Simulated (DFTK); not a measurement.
A run of DFTK 0.8.2:

run.jl

```julia
using DFTK
using PseudoPotentialData
using Unitful, UnitfulAtomic
using LinearAlgebra, Printf
include("save.jl")
disable_threading()

# lattice vectors are the columns
lattice = austrip(1u"Å") * [    2.91612407            0.0            0.0;
                      0.0     2.91612407            0.0;
                      0.0            0.0     2.91612407]
symbols   = [:Ru, :Si]
positions = [[0.0, 0.0, 0.0],
             [0.5, 0.5, 0.5]]
pseudopotentials = Dict(:Ru => "Ru.upf", :Si => "Si.upf")
elements = Dict(s => ElementPsp(s, pseudopotentials; rcut=10.0) for s in unique(symbols))
atoms    = [elements[s] for s in symbols]

build_model(lattice, positions; symmetries=true) =
    model_DFT(lattice, atoms, positions;
              functionals=[:mgga_x_tpss, :mgga_c_tpss],
              temperature=austrip(0.05u"eV"),
              smearing=Smearing.FermiDirac(),
              symmetries)
Ecut  = 45.0  # hartree
kgrid = [9, 9, 9]
tol   = 1e-6
to_GPa = ustrip(uconvert(u"GPa", 1u"hartree/bohr^3"))

model = build_model(lattice, positions)
basis = PlaneWaveBasis(model; Ecut, kgrid)
display(basis)
scfres = self_consistent_field(basis;
                               tol,
                               nbandsalg=AdaptiveBands(model; n_bands_converge=15))
display(scfres.energies)
@printf "Fermi level: %.6f eV\n" ustrip(auconvert(u"eV", something(scfres.εF, NaN)))
forces = compute_forces_cart(scfres)
println("Forces (eV/Å)")
for (s, f) in zip(symbols, forces)
    @printf "%-3s %12.6f %12.6f %12.6f\n" s ustrip.(auconvert.(u"eV/Å", f))...
end
stress = compute_stresses_cart(scfres)
println("Stress (GPa)")
display(round.(stress * to_GPa; digits=4))
println("Levels at the first k-point (eV): ", round.(ustrip.(auconvert.(u"eV", scfres.eigenvalues[1][1:scfres.n_bands_converge])); digits=4))
save_scf!(scfres; forces, stress)

points = Dict("G" => [0.0, 0.0, 0.0], "M" => [0.5, 0.5, 0.0], "R" => [0.5, 0.5, 0.5], "X" => [0.0, 0.5, 0.0])
segments = [("G", "X", 6), ("X", "M", 6), ("M", "G", 8), ("G", "R", 10), ("R", "X", 8), ("M", "R", 6)]
kcoords = vcat([[points[a] + t * (points[b] - points[a]) for t in range(0, 1, n)] for (a, b, n) in segments]...)
bands = compute_bands(scfres, ExplicitKpoints(kcoords); n_bands=17, tol=1e-5)
for (k, ε) in zip(bands.basis.kpoints, bands.eigenvalues)
    @printf "%d %8.4f %8.4f %8.4f " k.spin k.coordinate...
    println(join([@sprintf("%9.4f", e) for e in ustrip.(auconvert.(u"eV", ε .- scfres.εF))]))
end
results["band_energies"] = rows(bands.eigenvalues); results["band_kpoints"] = rows(kcoords)
```

Potentials or basis: SG15 1.2 (PBE).

Launch:

```console
$ julia --threads=1 run.jl  # save.jl only writes the numbers to a file and isn't shown; printed stress counts tension as positive; times include loading and compiling
```

Hardware: 1 thread of Intel(R) Xeon(R) 6975P-C (Granite Rapids) (shared host).

How long does it take, and how much memory?

It took 7 min on 1 thread of Intel(R) Xeon(R) 6975P-C (Granite Rapids), with other jobs on the host, peak memory 1.6 GiB. Counts: scf iterations 29, k points 35, plane waves 2469, bands 15.
